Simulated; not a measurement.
Wanted: the native input for a run.

- Task: single point
- Functional: PBEsol
- Potentials or basis: built-in PAW
- Cutoff: 420 eV (not typed: the program's choice for these potentials)
- k mesh: 8 × 8 × 4
- Occupations: fermi-dirac, width 0.05 eV
- Spin: no spin polarisation

SiGe:

```
CELL_PARAMETERS angstrom
3.90445 0.00000 0.00000
-1.95223 3.38135 0.00000
0.00000 0.00000 6.45078
ATOMIC_POSITIONS crystal
Ge 0.31957 0.65814 0.99463
Ge 0.65696 0.32874 0.50129
Si 0.34568 0.67279 0.37556
Si 0.68622 0.33975 0.86965
```

The cell comes from a database or a generator and needn't be the stable form of this composition.

The cell isn't the ideal one: atoms moved at random, drawn with an rms of 0.05 Å.

One way to write it, as run:

input.yaml

```yaml
crystal:
  lattice:
    - [3.9044512986, 0.0, 0.0]
    - [-1.9522256493, 3.3813540124, 0.0]
    - [0.0, 0.0, 6.450783]
  atoms:
    - { symbol: Ge, position: [0.31957, 0.658137, -0.005374] }
    - { symbol: Ge, position: [0.656959, 0.328743, 0.501293] }
    - { symbol: Si, position: [0.34568, 0.672794, 0.375558] }
    - { symbol: Si, position: [0.686218, 0.339749, 0.869655] }
hamiltonian:
  xc: pbesol
  pseudopotentials: { kind: paw }
kpoints:
  mp_grid: { grid: [8, 8, 4] }
scf:
  occupations: { method: fermi_dirac, width: 0.05 }
output:
  forces: true
  stress: true
  eigenvalues: true
```

Potentials or basis: built-in PAW.

Launch:

```sh
$ dft run input.yaml --threads 2 --pin off --max-ram 5632MiB --backend cpu --events-out ev --progress --plain --runs-dir out
```

It gave:

| Property | Result |
| --- | --- |
| Pressure | 0.1 GPa |
| Largest force | 1.588 eV/Å |
| Band gap on the k mesh | 0.15 eV, indirect (least direct gap 0.24 eV) |

Caveat: the PAW data sets come from PBE, with cores solved anew for the run's functional, which leaves a small shift of forces and pressure.

Wall time 12 s on 2 threads of Arm Neoverse V1, on a shared host, peak memory 0.45 GiB.
